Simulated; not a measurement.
The system is CrAgS2.

```
Ag Cr S
1.0
     1.74870    1.00961    6.82700
    -1.74870    1.00961    6.82700
     0.00000   -2.01922    6.82700
Ag Cr S
1 1 2
Direct
  0.84400 0.84400 0.84400
  0.00000 0.00000 0.00000
  0.26590 0.26590 0.26590
  0.72870 0.72870 0.72870
```

Base run:

| Property | Result |
| --- | --- |
| Program | unnamed code |
| Functional | PBEsol |
| Potentials or basis | all-electron LAPW, scalar-relativistic |
| Cutoff | 265 eV (chosen from the basis error) |
| Basis error allowed | 0.002 eV/atom |
| k mesh | 9 × 9 × 9 |
| Occupations | fermi-dirac, width 0.05 eV |
| Spin | collinear spin, ferromagnetic start |
| Starting moments | [0.0, 3.0, 0.0, 0.0] μB |
| Hubbard terms | Ag d U = 6 eV, Cr d U = 6 eV |

Its results: band gap on the k mesh 0.39 eV, indirect (least direct gap 0.95 eV); pressure 3.0 GPa; net moment 3.00 μB per cell; site moments Ag -0.02; Cr +3.43; S -0.18, -0.23 μB; largest force 0.547 eV/Å.

The run is repeated on the same cell with these changes: hubbard terms from Ag d U = 6 eV, Cr d U = 6 eV to Ag d U = 4 eV, Cr d U = 4 eV. What comes out?

Band gap on the k mesh 0.63 eV, indirect (least direct gap 1.09 eV); pressure 0.6 GPa; net moment 3.00 μB per cell; site moments Ag -0.01; Cr +3.24; S -0.12, -0.16 μB; largest force 0.502 eV/Å.

Caveats: the magnetic state may not be the lowest; U is the effective U less J, on atomic orbitals that reach past the spheres; an odd mesh through Γ misses points on the zone boundary, where band edges often lie; a cell with one magnetic atom can't hold antiferromagnetic order, which such compounds often take; the density of states is complete only up to the lowest level of the last band computed.

Of two timed runs behind this (inputs of 4 atoms), the shorter needed 94 s of wall time and the longer 1.9 min, on 4 threads of Arm Neoverse V2. Launch command: `dft run input.yaml --threads 4 --pin off --max-ram 12288MiB --backend cpu --events-out ev --progress --plain --runs-dir out`. The hosts were shared with other jobs. The program was a development build.
